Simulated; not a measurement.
VO2:

```
V O
1.0
     5.43648    0.00000    0.00000
     0.00000    4.50496    0.00000
    -2.03680    0.00000    5.03763
V O
4 8
Direct
  0.24917 0.00422 0.24518
  0.75083 0.50422 0.25482
  0.75083 0.99578 0.75482
  0.24917 0.49578 0.74518
  0.40081 0.29863 0.10095
  0.59919 0.79863 0.39905
  0.59919 0.70137 0.89905
  0.40081 0.20137 0.60095
  0.10015 0.79831 0.90094
  0.89985 0.29831 0.59906
  0.89985 0.20169 0.09906
  0.10015 0.70169 0.40094
```

The cell is a database's computed one.

Program: an electronic-structure code. Alike in all runs: task band structure; spin collinear, ferromagnetic start; cell as given; k mesh 5 × 6 × 5; smearing fermi-dirac 0.05 eV. Hardware: 2 threads of Intel(R) Xeon(R) Platinum 8488C (Sapphire Rapids), on a shared host.

Question: Order these runs on this cell by their wall time, lowest first.
A. level SVWN5; potentials or basis built-in PAW; cutoff (eV) 420
B. level PBE; potentials or basis PseudoDojo stringent (PBE files); cutoff (eV) 1252
C. level r2SCAN; potentials or basis built-in PAW; cutoff (eV) 500

Answer: A (53 s), C (120 s), B (260 s).

Caveats: the magnetic or orbital state may not be the lowest (some runs).
